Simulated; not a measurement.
# Two runs on ZrRh

The cell is COD entry 1523579, as deposited and not checked against the literature; nothing was relaxed.

First run: DFT, PBEsol, PAW with the program's default frozen-core files, scalar-relativistic.

Command: `dft run input.yaml --threads 1 --pin off --max-ram 2048MiB --backend cpu --events-out ev --progress --plain --runs-dir out` The run took 4.8 s on 1 thread of Arm Neoverse V1, on a shared host, peak memory 0.38 GiB.

```yaml
crystal:
  lattice:
    - [3.295, 0.0, 0.0]
    - [0.0, 3.295, 0.0]
    - [0.0, 0.0, 3.295]
  atoms:
    - { symbol: Zr, position: [0.5, 0.5, 0.5] }
    - { symbol: Rh, position: [0.0, 0.0, 0.0] }
kpoints:
  mp_grid: { grid: [11, 11, 11] }
  band_path:
    path:
      - [0.0, 0.0, 0.0]
      - [0.0, 0.5, 0.0]
      - [0.5, 0.5, 0.0]
      - [0.0, 0.0, 0.0]
      - [0.5, 0.5, 0.5]
      - [0.0, 0.5, 0.0]
      - [0.5, 0.5, 0.5]
      - [0.5, 0.5, 0.0]
    npoints: 5
scf:
  occupations: { method: fermi_dirac, width: 0.05 }
hamiltonian:
  xc: pbesol
  pseudopotentials: { kind: paw }
output:
  forces: true
  stress: true
  eigenvalues: true
  efg: { contact_densities: true }
```

Result: converged; pressure -6.11 GPa; 6 SCF iterations.

Spin polarisation is left out, and whether a magnetic state lies lower isn't shown here.

The input is then changed:

```diff
@@ -25,4 +25,5 @@
   xc: pbesol
   pseudopotentials: { kind: paw }
+  hubbard: { sites: [{ species: Rh, l: d, u_eff: 6.0 }], double_counting: fll }
 output:
   forces: true
```

(1) What does the second run give?

Answers

(1) It converged; pressure -4.80 GPa; 9 SCF iterations.
